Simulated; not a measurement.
## HfBe2: what changed settings do

All trials start from this input:

```yaml
crystal:
  lattice:
    - [3.7795013321, 0.0, 0.0]
    - [-1.8897506661, 3.2731441672, 0.0]
    - [0.0, 0.0, 3.1699582]
  atoms:
    - { symbol: Hf, position: [0.0, 0.0, 0.0] }
    - { symbol: Be, position: [0.33333333, 0.66666667, 0.5] }
    - { symbol: Be, position: [0.66666667, 0.33333333, 0.5] }
basis:
  ecutwfc: 420
kpoints:
  mp_grid: { grid: [6, 6, 4] }
hamiltonian:
  xc: pbe
scf:
  occupations: { method: gaussian, width: 0.1 }
output:
  forces: true
  stress: true
  eigenvalues: true
```

Command:

```bash
dft run input.yaml --threads 1 --pin off --max-ram 1331MiB --backend cpu --events-out ev --progress --plain --runs-dir out
```

The run converges in 6 SCF iterations on 21 irreducible k-points: pressure 0.59 GPa, no gap.

Settings here are deliberately varied, not converged. Each trial's input is given as a difference from the reference's; energies are extrapolated to zero smearing where there is one, and pressure is positive in compression.

Trial 1:

```diff
 basis:
-  ecutwfc: 420
+  ecutwfc: 200
 kpoints:
-  mp_grid: { grid: [6, 6, 4] }
+  mp_grid: { grid: [3, 3, 2] }
 hamiltonian:
-  xc: pbe
+  xc: revpbe
 scf:
-  occupations: { method: gaussian, width: 0.1 }
+  occupations: { method: fermi_dirac, width: "1000 K" }
+  n_extra_bands: 1
+  convergence: { dr2_threshold: "1e-3 eV" }
```

What happens?

The run converges in 6 SCF iterations on 6 irreducible k-points: pressure 1.23 GPa (unreliable at so low a cutoff), no gap. It warns that the cutoff lies under the recommended one, 420 eV for these potentials; that the SCF threshold is loose for the forces; that the SCF threshold is loose for the stress.

Trial 2:

```diff
 basis:
-  ecutwfc: 420
+  xc_grid: 4
 kpoints:
-  mp_grid: { grid: [6, 6, 4] }
+  mp_grid: { grid: [1, 3, 3], shift: [0.12, 0.35, 0.47] }
+  band_path: { path: [[0, 0, 0], [0.5, 0, 0], [0.5, 0.5, 0.5]], npoints: 8 }
 hamiltonian:
-  xc: pbe
+  xc: pbe+u
 scf:
-  occupations: { method: gaussian, width: 0.1 }
+  occupations: { method: tetrahedron }
+  n_extra_bands: 5
+  max_iter: 67
```

What happens?

The program refuses the input:

```text
Error: YAML parse error: error: line 16 column 7: hamiltonian.xc: unknown variant `pbe+u`, expected one of `lda`, `lda-pw`, `pw92`, `pbe`, `pbesol`, `rpbe`, `revpbe`, `blyp`, `pbe0`, `revpbe0`, `b3lyp`, `b3lyp5`, `hse06`, `wpbeh`, `hiss`, `lc_wpbe`, `cam_b3lyp`, `hf`, `r2scan` …
```

Next try, with these keys changed back:

```diff
 hamiltonian:
-  xc: pbe+u
+  xc: pbe
```

The run converges in 7 SCF iterations on 9 irreducible k-points: energy 160 meV per atom above the reference, pressure -0.67 GPa, largest force 0.142 eV/Å, no gap. It warns that the printed bands weren't solved further after the SCF; that the mesh lowers the symmetry; that forces and stress under tetrahedra may miss the energy's slope.

Trial 3 (volume scaled):

```diff
 crystal:
   lattice:
-    - [3.7795013321, 0.0, 0.0]
-    - [-1.8897506661, 3.2731441672, 0.0]
-    - [0.0, 0.0, 3.1699582]
+    - [3.948233113, 0.0, 0.0]
+    - [-1.9741165565, 3.4192701759, 0.0]
+    - [0.0, 0.0, 3.3114775819]
 scf:
+  mixing: { preconditioner: kerker_dos }
+  max_iter: 57
 output:
-  stress: true
+  stress: false
```

What does the program give?

The run converges in 7 SCF iterations on 21 irreducible k-points: energy 77.0 meV per atom above the reference, no gap.

Trial 4:

```diff
 crystal:
   atoms:
-    - { symbol: Hf, position: [0.0, 0.0, 0.0] }
+    - { symbol: Hf, position: [0.0, 0.0, 0.0], spin: -1.0 }
-basis:
-  ecutwfc: 420
+basis: {}
 scf:
-  occupations: { method: gaussian, width: 0.1 }
+  occupations: { method: methfessel_paxton, width: 0.013 }
+  lower_state_search: "off"
+  max_iter: 70
 output:
+  populations: true
+magnetization:
+  spin_polarized: false
```

What does the program give?

The program refuses the input:

```text
Error: inconsistent input (magnetization.spin_polarized): false but per-atom `spin:`, `per_species`, `initial_magnetization`, `magnetic_field`, or `spin_locking` is set
```

Next try, with these keys changed back:

```diff
 crystal:
   atoms:
-    - { symbol: Hf, position: [0.0, 0.0, 0.0], spin: -1.0 }
+    - { symbol: Hf, position: [0.0, 0.0, 0.0] }
 scf:
-  lower_state_search: "off"
 output:
-  populations: true
-magnetization:
-  spin_polarized: false
```

The run converges in 6 SCF iterations on 21 irreducible k-points: energy 0.32 meV per atom below the reference, pressure 0.59 GPa, no gap.

Trial 5:

```diff
 basis:
-  ecutwfc: 420
+  ecutwfc: "18 Ha"
 scf:
+  mixing: { beta: 0.13 }
+  initial_density: { chi_scale: 0, normalization: atom }
+  max_iter: 70
```

How does this run end?

The run converges in 8 SCF iterations on 21 irreducible k-points: energy 0.49 meV per atom below the reference, pressure 0.59 GPa, no gap.

Trial 6:

```diff
 basis:
+  ecutrho_ratio: 3
 hamiltonian:
+  hubbard: { sites: [{ species: Hf, l: d, u_eff: 0.64 }], projectors: atomic }
 scf:
+  max_iter: 30
+  convergence: { dr2_threshold: "1e-8 eV" }
```

What does the program give?

The run converges in 9 SCF iterations on 21 irreducible k-points: pressure 0.29 GPa, no gap. It warns that the density cutoff lies under the recommended one; that the count of filled bands differs between k-points; that the SCF threshold is loose for the stress. Under a U the state reached may not be the lowest.

Trial 7:

```diff
 kpoints:
-  mp_grid: { grid: [6, 6, 4] }
+  mp_grid: { grid: [3, 3, 2] }
 hamiltonian:
+  vdw: d3
 scf:
-  occupations: { method: gaussian, width: 0.1 }
+  occupations: { method: fixed, width: 0.1 }
+  max_iter: 50
```

What does the program give?

The program refuses the input:

```text
Error: YAML parse error: error: line 16 column 3: unknown field `vdw`, expected one of xc, dispersion, noncollinear_xc, pseudopotentials, hubbard, deformation_potential_offset, integrals
```

Next try, without the unknown key:

```diff
 hamiltonian:
-  vdw: d3
```

The run converges in 7 SCF iterations on 6 irreducible k-points: energy 156 meV per atom above the reference, pressure -0.26 GPa, no gap. It warns that bands overlap at the filling; that the bands looked metallic on the way; that the smearing width isn't read.

Trial 8:

```diff
 kpoints:
-  mp_grid: { grid: [6, 6, 4] }
+  mp_grid: { grid: [4, 7, 1], shift: [0.5, 0.5, 0.5] }
```

How does this run end?

The run converges in 8 SCF iterations on 14 irreducible k-points: energy 195 meV per atom above the reference, pressure -3.59 GPa, largest force 0.173 eV/Å, no gap. It warns that the mesh lowers the symmetry.